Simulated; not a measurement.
**B on a Ga site in GaAs**

All numbers are calculated (PBEsol, no spin polarisation, no spin-orbit coupling; PAW set soft_2, 420 eV, k-mesh 2×2×2 shifted by half a step), not measured.

The relaxed host crystal (Kohn–Sham gap 0.43 eV):

```
Ga As
1.0
     0.00000    2.82893    2.82893
     2.82893    0.00000    2.82893
     2.82893    2.82893    0.00000
Ga As
1 1
Direct
  0.00000 0.00000 0.00000
  0.25000 0.25000 0.25000
```

Supercell of 32 atoms, rows of the matrix [[-1,3,-1],[-1,-1,-1],[-1,-1,3]] times the cell vectors; B on a Ga site at (0.000, 0.000, 0.000) in fractions of the cell above. Atoms are relaxed at the host's cell.

Q: How does the lattice relax around the defect, and where do the electrons go?

A: Distances from the B atom (Å), by shell of the perfect crystal:

```csv
shell,perfect crystal,"relaxed, charge 0"
4 As,2.45,2.16
```

```json
{"charge": "0", "gap of the cell on the mesh (eV)": "1.79", "carriers": "none in the bands"}
```

On this mesh the host's own supercell has a gap of 2.03 eV.

Formation energy of the neutral defect: 1.49 eV, taking atoms from and to the elements' standard states (no corrections for gases), so it belongs to those chemical potentials alone.

Caveats: semilocal functionals make gaps too small, which shifts levels too; small supercell, so energies and levels can be off by tenths of an eV; the atoms kept the symmetry of the start, so a distorted state could lie lower.

Cost: 4 of the runs behind this (inputs of 2 to 32 atoms) took 1.6 to 54 s of wall time each, on 8 threads of Arm Neoverse V1. For example: PBEsol cell relaxation (2 atoms), 3.3 s; PBEsol single point (32 atoms), 9.8 s; PBEsol relaxation (32 atoms), 54 s. This isn't a like-for-like benchmark. The machines were shared, and the program was a development build.
